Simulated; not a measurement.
## ZnS: the change of energy above lowest point with volume scale

Free energy against uniform scaling of the volume at fixed shape and fractions; periodic cell, basis, potentials, k mesh and filling as listed. The results are calculated, by an electronic-structure code.

The cell before it is scaled or strained (space group R3m, No. 160):
```
CELL_PARAMETERS angstrom
1.90310 1.09870 9.35190
-1.90310 1.09870 9.35190
0.00000 -2.19750 9.35190
ATOMIC_POSITIONS crystal
Zn 0.99997 0.99997 0.99997
Zn 0.22227 0.22227 0.22227
Zn 0.44461 0.44461 0.44461
S 0.08327 0.08327 0.08327
S 0.52784 0.52784 0.52784
S 0.30536 0.30536 0.30536
```

Settings of every row: functional PBEsol; dispersion none; potentials PAW; wave cutoff 450 eV; density cutoff 1800 eV; k mesh 6x6x6; k shift 0x0x0; occupations cold; smearing width 0.01 eV; spin none.

Limits: the cell comes from a prototype or a list of computed structures and needn't be the stable phase.

| row | volume scale | V (Å³/atom) | energy above lowest point (meV/atom) |
| --- | --- | --- | --- |
| 1 | 0.92 | 17.99 | 21.4 |
| 2 | 0.9467 | 18.513 | 6.4 |
| 3 | 0.9733 | 19.033 | 0 |
| 4 | 1 | 19.555 | 0.9 |
| 5 | 1.0267 | 20.077 | 8.2 |
| 6 | 1.0533 | 20.597 | ? |
| 7 | 1.08 | 21.119 | 38.3 |

Question: what energy above lowest point should row 6 give?

Worked fit of energy above lowest point. Take u = (V_r/V)^(2/3) − 1 with V_r = 19.294 Å³ an atom, which is twice the finite (Eulerian) strain; such expansions in the strain, on which the Birch-Murnaghan equation of state is built, carry the rest volume and the bulk modulus. The shown rows have u = 0.04776, 0.02793, 0.00912, -0.00892, -0.02617, -0.05847. Least squares give energy above lowest point = −0.4 − 53.6 × u + 10555 × u² + 2595 × u³ meV/atom; a parabola predicts inner rows, each left out in turn, worse (root mean square 0.12 against 0.026 meV/atom). All shown rows lie on it to the printed digit. Its lowest point lies at u = 0.0025, or V = 19.22 Å³ an atom, and the curvature there gives the bulk modulus at fixed shape and fractions, B = (4/9)(1 + u)² E″(u)/V = 78.8 GPa. Letting shape and atoms relax would as a rule lower it, by much in layered, chain or molecular crystals. The withheld row has u = -0.04263, so the fit gives −0.4 − 53.6 × (-0.04263) + 10555 × (-0.04263)² + 2595 × (-0.04263)³ = 20.9 meV/atom.

The calculation gave 20.9 meV/atom. The fit meets it to the printed digit.

Cost: 7 timed runs behind this (inputs of 6 atoms) took 8.8 to 11 s of wall time each (median 9.8 s), on one thread of Arm Neoverse V2. The hosts were shared, and the program was a development build.
